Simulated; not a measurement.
Polymorphs of ZrB₂

These are results of DFT PBE, scalar-relativistic, plane waves, PAW, not measurements. All cells share a 420 eV cutoff and Γ-centred k meshes spaced at most 0.3 Å⁻¹ (0.19 for metals, 2π included).

Temperature and zero-point effects are left out. The comparison covers the computed candidates alone. For metals, differences of a few meV/atom aren't resolved. No run is spin-polarised.

```tsv
#	started from	space group	atoms	V (Å³/atom)	ΔE (meV/atom)	gap on mesh (eV)
1	database cell	P6/mmm (No. 191)	3	10.3	0	0.00
2	cadmium chloride type, changed	R-3m (No. 166)	3	12.0	899	0.00
3	sites of a reported B2Ru cell	Pmmn (No. 59)	6	12.0	924	0.00
4	MoSi2 (C11b) type	I4/mmm (No. 139)	3	12.6	1099	0.00
5	a random cell	Immm (No. 71)	6	13.4	1136	0.00
6	a random cell	I4_1md (No. 109)	6	10.6	1201	0.00
7	cubic Laves (C15) type	Fd-3m (No. 227)	6	10.5	1219	0.00
8	sites of a reported Cr2B cell, changed	P4/mmm (No. 123)	3	12.3	1319	0.00
9	fluorite type	Fm-3m (No. 225)	3	13.8	1800	0.00
```

The lowest structure: Space group P6/mmm (No. 191), hexagonal, a = 3.171 Å, c = 3.542 Å. Zr is coordinated by 12 B at 2.55 Å; around B lie 3 B at 1.83 Å. Its energy against the elements is -1.02 eV/atom. The zero of energy is the lowest elemental structures computed at the same level; no fitted shifts are applied.

```xyz
3
Lattice="3.1709 0.0000 0.0000 -1.5854 2.7461 0.0000 0.0000 0.0000 3.5425" Properties=species:S:1:pos:R:3 pbc="T T T"
Zr    0.0000    0.0000    0.0000
B     0.0000    1.8307    1.7712
B     1.5854    0.9154    1.7712
```

The second: Space group R-3m (No. 166), trigonal, a = 3.126 Å, c = 12.728 Å. Zr is coordinated by 2 B at 2.37 Å and 6 B at 2.60 Å; around B lie 3 B at 1.87 Å.

Time and hardware: 16 of the runs behind this (inputs of 2 to 12 atoms) needed 0.82 s to 8.3 min of wall time each (median 69 s), on 1 to 8 threads of Arm Neoverse V2 (where recorded). Launch command of the longest: `dft run input.yaml --threads 1 --pin off --max-ram 2560MiB --backend cpu --events-out ev --progress --plain --runs-dir out`. Some hosts were shared, so the times are rough. The program was a development build.
